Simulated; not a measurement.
TiTeSe: course of a relaxation

The calculation used DFT PBE, scalar-relativistic, plane waves, PAW. Settings: 420 eV cutoff, 15×15×6 k-mesh, Gaussian smearing of 0.10 eV, no spin polarisation.

What was changed: biaxial strain in the a-b plane, c and atoms relaxed: -4.0 %.

Input:

```yaml
crystal:
  lattice:
    - [3.5047876941, 0.0, 0.0]
    - [-1.752393847, 3.0352351779, 0.0]
    - [0.0, 0.0, 7.1079561085]
  atoms:
    - { symbol: Ti, position: [0.0, 0.0, 0.9801399806] }
    - { symbol: Te, position: [0.6666666667, 0.3333333333, 0.2471717996] }
    - { symbol: Se, position: [0.3333333333, 0.6666666667, 0.7726892298] }
basis:
  ecutwfc: 420
kpoints:
  mp_grid: { grid: [15, 15, 6] }
hamiltonian:
  xc: pbe
scf:
  occupations: { method: gaussian, width: 0.1 }
output:
  forces: true
  stress: true
  eigenvalues: true
relax:
  adjacent_minimum: "off"
  f_tol: 0.008
  max_steps: 40
  cell: { stress_tol: 0.05, fix: [a, b, gamma] }
```

F is the free energy. Steps run on the plane waves of an earlier cell, but the last one, and at times one on the way, on a freshly chosen basis, so a repeated geometry can differ a little in energy. The held parts of the cell keep their stress, so P needn't end at zero.

Steps:

```
step F − F(1) (eV) largest force component (eV/Å) V (Å³/atom) P (GPa)
   1         0.0000                           0.239       25.204     3.65
   2        -0.0011                           0.197       25.233     2.13
   3        -0.0038                           0.026       25.245     2.78
   4        -0.0038                           0.004       25.269     2.79
   5        -0.0038                           0.006       25.302     2.78
   6        -0.0039                           0.006       25.302     2.78
```

Relaxed structure:

```cif
data_structure
_symmetry_space_group_name_H-M 'P 1'
_symmetry_Int_Tables_number 1
_cell_length_a 3.5048
_cell_length_b 3.5048
_cell_length_c 7.1354
_cell_angle_alpha 90.000
_cell_angle_beta 90.000
_cell_angle_gamma 120.000
_cell_volume 75.91
loop_
_atom_site_label
_atom_site_type_symbol
_atom_site_fract_x
_atom_site_fract_y
_atom_site_fract_z
_atom_site_occupancy
Ti1 Ti 0.00000 0.00000 0.98086 1
Te1 Te 0.66667 0.33333 0.24855 1
Se1 Se 0.33333 0.66667 0.77059 1
```

The structure is trigonal, space group P3m1 (No. 156). Conventional cell: a = 3.505 Å, b = 3.505 Å, c = 7.135 Å, α = 90.00°, β = 90.00°, γ = 120.00°. Ti (site symmetry 3m) is surrounded by 3 Se at 2.52 Å and 3 Te at 2.78 Å. Te (site symmetry 3m) is surrounded by 3 Ti at 2.78 Å. Se (site symmetry 3m) has 3 Ti at 2.52 Å as nearest neighbours.

The run converged. The run took roughly 90 core-seconds.